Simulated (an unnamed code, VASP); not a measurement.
# Cross-check of Te2Mo between VASP and the unnamed code

One calculation is typed for both programs; each brings its own data sets. How far apart do they land? The cell is taken from a series of runs on this material, whose earlier steps may have relaxed, scaled, displaced or heated it; both programs get it as it stands.

Method: plane waves, with VASP 6.6.1 beside it; PBEsol, spin-orbit coupling, in the unnamed code.

## 1. Set-up

Symmetry: P6_3/mmc, No. 194, hexagonal system. Conventional cell: a = 3.518 Å, b = 3.518 Å, c = 13.974 Å, α = 90.00°, β = 90.00°, γ = 120.00°. Te has 3 Mo at 2.72 Å nearest. Nearest to Mo lie 6 Te at 2.72 Å. Farther neighbours and most contacts between anions are not listed.

## 2. VASP: single point, PBEsol, spin-orbit coupling

A single point takes one fixed geometry, so differences don't come from the geometry; what else differs is listed under the comparison.

Lines of VASP's logs that name or quote its potential files are left out.

INCAR reads:

```
SYSTEM = Te2Mo
PREC = Accurate
ENCUT = 500
EDIFF = 1E-06
NELM = 200
ISMEAR = -1
SIGMA = 0.02
LREAL = .FALSE.
ALGO = Normal
GGA = PS
LNONCOLLINEAR = .TRUE.
MAGMOM = 0 0 0 0 0 0 0 0 0 0 0 0 0 0 0 0 0 0
NBANDS = 64
GGA_COMPAT = .FALSE.
LASPH = .TRUE.
LSORBIT = .TRUE.
LMAXMIX = 4
LORBIT = 11
LWAVE = .FALSE.
LCHARG = .FALSE.
ISIF = 2
EFERMI = MIDGAP
KPAR = 2
```

POSCAR reads:

```
Te2Mo
1.0
    3.5182000000      0.0000000000      0.0000000000
   -1.7591000000      3.0468505756      0.0000000000
    0.0000000000      0.0000000000     13.9736000000
Te Mo
4 2
Direct
    0.6666666666      0.3333333332      0.3790000000
    0.3333333332      0.6666666666      0.8790000000
    0.6666666666      0.3333333332      0.1210000000
    0.3333333332      0.6666666666      0.6210000000
    0.6666666666      0.3333333332      0.7500000000
    0.3333333332      0.6666666666      0.2500000000
```

KPOINTS reads:

```
Automatic mesh
0
Gamma
12 12 4
0 0 0
```

PAW data sets: Te and Mo_sv (PBE family, release 64).

Launch:

```
> mpirun -np 2 vasp_ncl
```

Numbers of over 12 decimals in the logs are rounded to 6 here.

Output:

```text
[banner, memory and clock lines left out]
running    2 mpi-ranks, on    1 nodes
 distrk:  each k-point on    1 cores,    2 groups
 distr:  one band on    1 cores,    1 groups

 POSCAR found type information on POSCAR TeMo
 POSCAR found :  2 types and       6 ions
|                                                                             |
|               ----> ADVICE to this user running VASP <----                  |
|                                                                             |
|     You enforced a specific xc type in the INCAR file but a different       |
|     [... a line on the potential file left out ...]
|     I HOPE YOU KNOW WHAT YOU ARE DOING!                                     |
|                                                                             |

 LDA part: xc-table for (Slater+PW92), standard interpolation
 POSCAR, INCAR and KPOINTS ok, starting setup
 FFT: planning ... GRIDC
 FFT: planning ... GRID_SOFT
 FFT: planning ... GRID
 WAVECAR not read
 entering main loop
       N       E                     dE             d eps       ncg     rms          rms(c)
DAV:   1     0.417794781978E+03    0.41779E+03   -0.26296E+04  8528   0.142E+03
DAV:   2    -0.124516828714E+02   -0.43025E+03   -0.41808E+03  8952   0.341E+02
DAV:   3    -0.404202608930E+02   -0.27969E+02   -0.27261E+02  8880   0.741E+01
DAV:   4    -0.414417390460E+02   -0.10215E+01   -0.10122E+01  9208   0.129E+01
DAV:   5    -0.414732568147E+02   -0.31518E-01   -0.31457E-01  9368   0.237E+00    0.237E+01
DAV:   6    -0.405510831153E+02    0.92217E+00   -0.85415E+00  8248   0.153E+01    0.983E+00
DAV:   7    -0.403514707186E+02    0.19961E+00   -0.61052E+00  7976   0.115E+01    0.683E+00
DAV:   9    -0.399954452518E+02    0.48872E-02   -0.16433E-01  9072   0.178E+00    0.131E+00
DAV:  10    -0.399935755688E+02    0.18697E-02   -0.45684E-03  8960   0.371E-01    0.786E-01
DAV:  11    -0.399930954882E+02    0.48008E-03   -0.17583E-03  9136   0.260E-01    0.405E-01
DAV:  12    -0.399930447458E+02    0.50742E-04   -0.13696E-03  8856   0.190E-01    0.162E-01
DAV:  13    -0.399929947507E+02    0.49995E-04   -0.12192E-04  8584   0.648E-02    0.145E-01
DAV:  14    -0.399929843822E+02    0.10368E-04   -0.83600E-05  8848   0.378E-02    0.291E-02
DAV:  15    -0.399929760779E+02    0.83043E-05   -0.21274E-05  9072   0.234E-02    0.160E-02
DAV:  16    -0.399929758968E+02    0.18109E-06   -0.21807E-06  7288   0.623E-03
   1 F= -.39992976E+02 E0= -.39992976E+02  d E =-.240773E-09  mag=    -0.0000    -0.0000    -0.0000
```

Hardware: 2 MPI ranks of Intel Xeon 6975P-C (Granite Rapids), shared host.

Parts of OUTCAR (step 2):

```text
ion  position               nearest neighbor table
   1  0.667  0.333  0.379-   6 2.72   6 2.72   6 2.72   3 3.61
   2  0.333  0.667  0.879-   5 2.72   5 2.72   5 2.72   4 3.61
   3  0.667  0.333  0.121-   6 2.72   6 2.72   6 2.72   1 3.61
   4  0.333  0.667  0.621-   5 2.72   5 2.72   5 2.72   2 3.61
   5  0.667  0.333  0.750-   2 2.72   4 2.72   2 2.72   4 2.72   2 2.72   4 2.72
   6  0.333  0.667  0.250-   1 2.72   3 2.72   1 2.72   3 2.72   1 2.72   3 2.72

  LATTYP: Found a hexagonal cell.
 ALAT       =     3.5182000000
 C/A-ratio  =     3.9718037633

 Subroutine GETGRP returns: Found 24 space group operations
 (whereof 12 operations were pure point group operations)

The static configuration has the point symmetry D_3d.
 The point group associated with its full space group is D_6h.

 Found     57 irreducible k-points:

   k-points           NKPTS =     57   k-points in BZ     NKDIM =     57   number of bands    NBANDS=     64

   dimension x,y,z NGX =    28 NGY =   28 NGZ =  108
   dimension x,y,z NGXF=    56 NGYF=   56 NGZF=  216

   ENCUT  =  500.0 eV  36.75 Ry    6.06 a.u.   6.41  6.41 25.48*2*pi/ulx,y,z

   NELECT =      52.0000    total number of electrons

 k-points in reciprocal lattice and weights: Automatic mesh
   0.00000000  0.00000000  0.00000000       0.002
   0.08333333  0.00000000  0.00000000       0.010
   0.16666667  0.00000000  0.00000000       0.010
   0.25000000  0.00000000  0.00000000       0.010
   0.33333333  0.00000000  0.00000000       0.010
   0.41666667  0.00000000  0.00000000       0.010
   0.50000000  0.00000000  0.00000000       0.005
   0.08333333  0.08333333  0.00000000       0.010
   0.16666667  0.08333333  0.00000000       0.021
[...]
0.33333333  0.25000000  0.50000000       0.021
   0.33333333  0.33333333  0.50000000       0.003

 average (electrostatic) potential at core
       1 -85.9983       2 -85.9983       3 -85.9983       4 -85.9983       5 -73.2908
       6 -73.2908

 E-fermi :   8.3799

 k-point     1 :       0.0000    0.0000    0.0000
  band No.  band energies     occupation
    ...
     48       7.1093      1.00000
     49       7.6795      1.00000
     50       7.6795      1.00000
     51       8.0433      1.00000
     52       8.0433      1.00000
     53      10.6044      0.00000
     54      10.6044      0.00000
     55      10.7330      0.00000
     56      10.7330      0.00000
     57      10.8703      0.00000
    ...

 k-point     2 :       0.0833    0.0000    0.0000
  band No.  band energies     occupation
    ...
     48       7.0465      1.00000
     49       7.8735      1.00000
     50       7.8735      1.00000
     51       7.9454      1.00000
     52       7.9454      1.00000
     53      10.4238      0.00000
     54      10.4238      0.00000
     55      10.5139      0.00000
     56      10.5139      0.00000
     57      10.5863      0.00000
    ...

 k-point     3 :       0.1667    0.0000    0.0000
  band No.  band energies     occupation
    ...
     48       7.0257      1.00000
     49       7.5953      1.00000
     50       7.5953      1.00000
     51       7.7488      1.00000
     52       7.7488      1.00000
     53       9.7862      0.00000
     54       9.7862      0.00000
     55      10.0160      0.00000
     56      10.0160      0.00000
     57      10.0733      0.00000
    ...

  Total       -1.0519637     -1.0519637     -0.3970765      0.0000000      0.0000000      0.0000000
  in kB      -11.2520422    -11.2520422     -4.2472201      0.0000000      0.0000000      0.0000000
  external PRESSURE =      -8.9171015 kB  Pullay stress =       0.0000000 kB

  energy-cutoff  :      500.00
  volume of cell :      149.79
      direct lattice vectors                 reciprocal lattice vectors
     3.518200000  0.000000000  0.000000000     0.284236257  0.164103880  0.000000000
    -1.759100000  3.046850576  0.000000000     0.000000000  0.328207759  0.000000000
     0.000000000  0.000000000 13.973600000     0.000000000  0.000000000  0.071563520

 POSITION                                       TOTAL-FORCE (eV/Angst)
 -----------------------------------------------------------------------------------
      1.75910      1.01562      5.29599         0.000000     -0.000000     -0.043856
     -0.00000      2.03123     12.28279         0.000000      0.000000     -0.043856
      1.75910      1.01562      1.69081         0.000000     -0.000000      0.043856
     -0.00000      2.03123      8.67761         0.000000      0.000000      0.043856
      1.75910      1.01562     10.48020        -0.000000     -0.000000      0.000000
     -0.00000      2.03123      3.49340         0.000000      0.000000      0.000000
 -----------------------------------------------------------------------------------
    total drift:                                0.000001      0.000002      0.000000

  FREE ENERGIE OF THE ION-ELECTRON SYSTEM (eV)
  ---------------------------------------------------
  free  energy   TOTEN  =       -39.9929758968 eV

  energy  without entropy=      -39.9929758966  energy(sigma->0) =      -39.99297590

 Spin-Orbit-Coupling matrix elements
 Ion:    1  E_soc:     -0.2012769
 Ion:    2  E_soc:     -0.2012769
 Ion:    3  E_soc:     -0.2012769
 Ion:    4  E_soc:     -0.2012769
 Ion:    5  E_soc:     -0.2055672
 Ion:    6  E_soc:     -0.2055672

 total charge
# of ion       s       p       d       tot
------------------------------------------
    1        1.386   1.971   0.065   3.421
    2        1.386   1.971   0.065   3.421
    3        1.386   1.971   0.065   3.421
    4        1.386   1.971   0.065   3.421
    5        2.257   6.147   3.995  12.399
    6        2.257   6.147   3.995  12.399
--------------------------------------------------
tot         10.056  20.177   8.249  38.482

 magnetization (x)
# of ion       s       p       d       tot
------------------------------------------
    1        0.000   0.000   0.000   0.000
    2        0.000  -0.000   0.000  -0.000
    3        0.000  -0.000  -0.000  -0.000
    4        0.000   0.000  -0.000  -0.000
    5        0.000   0.000  -0.000  -0.000
    6        0.000   0.000   0.000   0.000
--------------------------------------------------
tot          0.000  -0.000  -0.000  -0.000

 magnetization (y)
# of ion       s       p       d       tot
------------------------------------------
    1        0.000   0.000   0.000   0.000
    2        0.000   0.000   0.000   0.000
    3       -0.000   0.000   0.000   0.000
    4        0.000   0.000   0.000   0.000
    5        0.000   0.000   0.000   0.000
    6        0.000   0.000   0.000   0.000
--------------------------------------------------
tot          0.000   0.000   0.000   0.000

 magnetization (z)
# of ion       s       p       d       tot
------------------------------------------
    1        0.000   0.000   0.000   0.000
    2        0.000   0.000   0.000   0.000
    3        0.000   0.000   0.000   0.000
    4        0.000   0.000   0.000   0.000
    5        0.000   0.000   0.000   0.000
    6        0.000   0.000   0.000   0.000
--------------------------------------------------
tot          0.000   0.000   0.000   0.000

[... 3 further parts left out ...]
```

The run ends at a pressure of -0.89 GPa, with forces up to 0.044 eV/Å.

(Part 1 of 2 ends here.)

[Lines on the potential files, build, host, timing and source positions are cut from VASP's logs without a mark.]

[Logs are printed without paths, hosts, clocks, repeated set-up lines and the standing remarks that a program may print on its own settings, such as how far it seeks lower states.]

[Hosts, paths, dates, database ids (printed as entryN), source tags and the programs' standing remarks are cut or masked in the printed files.]

[VASP runs that did not converge can be left out without a line of their own.]
